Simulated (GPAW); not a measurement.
TiMo, 2 atoms in the cell. The structure is orthorhombic, space group Cmmm (No. 65). Conventional cell: a = 3.187 Å, b = 4.721 Å, c = 4.251 Å, α = 90.00°, β = 90.00°, γ = 90.00°. Mo (site symmetry mmm) is surrounded by 4 Ti at 2.66 Å and 4 Mo at 2.85 Å. Ti (site symmetry mmm) has 4 Mo at 2.66 Å and 4 Ti at 2.85 Å as nearest neighbours. The cell comes from a database or a generator and needn't be the stable form of this composition.

- Program: GPAW 26.7.0
- Task: optical spectrum
- Functional: PBEsol
- Potentials or basis: PAW data sets generated in the run's folder for this functional
- Cutoff: 400 eV
- Basis: pw
- k mesh: 8 × 8 × 5
- Occupations: fermi-dirac, width 0.05 eV
- Spin: no spin polarisation
- Eta: 0.1 eV
- Response ecut: 50 eV
- Scissors: 0 eV
- Kernel: RPA
- Maxiter: 150
- Response k mesh: 16 × 16 × 10
- Domega0: 0.05 eV
- Omega2: 10 eV
- Response bands: 33
- Directions: ["x", "y", "z"]
- Intraband: yes

Potentials or basis: PAW data sets generated in the run's folder for this functional, pw.

Launch:

```sh
$ gpaw-setup -f PBEsol Mo Ti
$ OMP_NUM_THREADS=1 python run.py
```

Hardware: 1 thread of Arm Neoverse V2, on a shared host.

Task: How long does it take, and how much memory?

Result: It took 3.1 min on 1 thread of Arm Neoverse V2, with other jobs on the host, peak memory 0.55 GiB. Counts: scf iterations 23, plane waves 591, bands 26, k points 63.
